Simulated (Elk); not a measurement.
## BAs in Elk: the effect of functional

Crystal: BAs.

```xyz
2
Lattice="0.0000 2.3885 2.3885 2.3885 0.0000 2.3885 2.3885 2.3885 0.0000" Properties=species:S:1:pos:R:3 pbc="T T T"
As    3.5827    3.5827    3.5827
B     0.0000    0.0000    0.0000
```

Alike in all runs:

| Item | Value |
| --- | --- |
| Program | Elk 11.2.3 (patched build) |
| Task | band structure |
| Potentials or basis | APW+lo |
| rgkmax | 8 |
| k mesh | 10 × 10 × 10 |
| Occupations | fermi-dirac, width 0.05 eV |
| Spin | no spin polarisation |

Question: One run gave: gap on the mesh 1.75 eV. Which functional did it use?
A. PBEsol
B. TB-mBJ
C. LDA

Answer: B.

| functional | gap on the mesh (eV) |
| --- | --- |
| PBEsol | 1.09 |
| LDA | 1.13 |
| TB-mBJ | 1.75 |

Caveats: some core charge leaks from the spheres; this is a model potential without an energy functional, so only levels have meaning (some runs).

Wall-clock times with 2 atoms in the input: PBEsol band structure, 36 s; LDA band structure, 40 s; TB-mBJ band structure, 2.3 min. They ran on 4 threads of Intel Xeon at 2.5 GHz (Skylake/Cascade Lake). Each time covers all that its run computed. The hosts were shared, so the times are rough.
